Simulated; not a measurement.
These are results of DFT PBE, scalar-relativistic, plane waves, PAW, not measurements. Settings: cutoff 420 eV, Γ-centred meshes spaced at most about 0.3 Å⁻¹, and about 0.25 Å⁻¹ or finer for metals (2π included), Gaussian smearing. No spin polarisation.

These are static total energies at zero pressure.

Two forms of Al₃Pt₂ were relaxed alike.

A.

```xyz
5
Lattice="3.9606 0.0000 0.0000 -1.9803 3.4300 0.0000 0.0000 0.0000 7.9135" Properties=species:S:1:pos:R:3 pbc="T T T"
Al    0.0000    2.2867    5.2675
Al    0.0000    2.2867    2.6460
Al    0.0000    2.2867    0.0000
Pt    0.0000    0.0000    3.9567
Pt    1.9803    1.1433    0.0000
```

B.

```xyz
5
Lattice="4.0428 0.0000 0.0000 0.0000 4.0428 0.0000 0.0000 0.0000 5.4148" Properties=species:S:1:pos:R:3 pbc="T T T"
Al    2.0214    0.0000    2.7074
Al    0.0000    2.0214    2.7074
Al    2.0214    2.0214    0.0000
Pt    0.0000    0.0000    1.2715
Pt    0.0000    0.0000    4.1433
```

Question: Which would you expect to be lower, and how large is the difference?

Answer: B is lower, by 0.40 eV/atom. A has space group P-6m2 (No. 187), 21.5 Å³/atom and no gap on its mesh; B has space group P4/mmm (No. 123), 17.7 Å³/atom and no gap. Counting all near atoms (those within 1.25 times the shortest distance at each site; a plus sign parts nearer from farther groups; a slash parts the counts of unlike sites), A has Al 3+2/5, Pt 3/6 and B has Al 4+4/16, Pt 5+1. The denser one is the lower, and pressure would at first widen the difference. Both come from invented guesses. The lowest form computed isn't among them: it has space group P-3m1 (No. 164), 16.3 Å³/atom, is reached from a Materials Project cell and lies 0.53 eV/atom below the best shown.

These runs have no spin–orbit coupling, which can matter for Pt. Cells relaxed within their symmetry can be saddle points. Some candidate types were left out of the draw beforehand, so a known form may be missing.
